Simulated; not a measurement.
CsH: strain energy, fitted

CsH, Fm-3m, a = 6.376 Å. The program: r2SCAN, PAW, 500 eV, Γ-centred 6×6×4 mesh on 4 atoms, Gaussian smearing 0.02 eV; no spin polarisation. Series: equal strain along all axes, cell held, atoms fixed by symmetry; x is the strain in per cent. y is the free energy over the unstrained cell, V0 = 32.401 Å³/atom.

| x (%) | y (meV/atom) |
| --- | --- |
| -6.0 | ? |
| -4.0 | 16.26 |
| -2.0 | 3.94 |
| 0.0 | 0.00 |
| 2.0 | 3.16 |
| 4.0 | 12.30 |
| 6.0 | 26.46 |

**Question.** Fit y = c2 x² + c3 x³ to the other rows, turn c2 into a modulus, and predict the missing energy.

**Answer.** Least squares on the rows shown. y = 0.90017 x² − 0.028086 x³. In eV per unit strain² c2 is 9.002; the stiffness is B for this strain (E = 9/2 B V0 ε², shape held): 2 × 9.002 × 160.2 / (9 × 32.401) = 9.9 GPa. The unstrained cell keeps some stress along the strain, worth a slope of -0.10 meV/atom per %, which the form leaves out. At x = -6.0 the fit asked for gives 38.47 meV/atom. The run gave 38.45 meV/atom, so the fit is 0.02 meV/atom too high, within the rms miss on the fitted rows (0.18 meV/atom).

Cost: 7 runs of about 1.2 core-minutes in all, on Arm Neoverse V1 (shared hosts).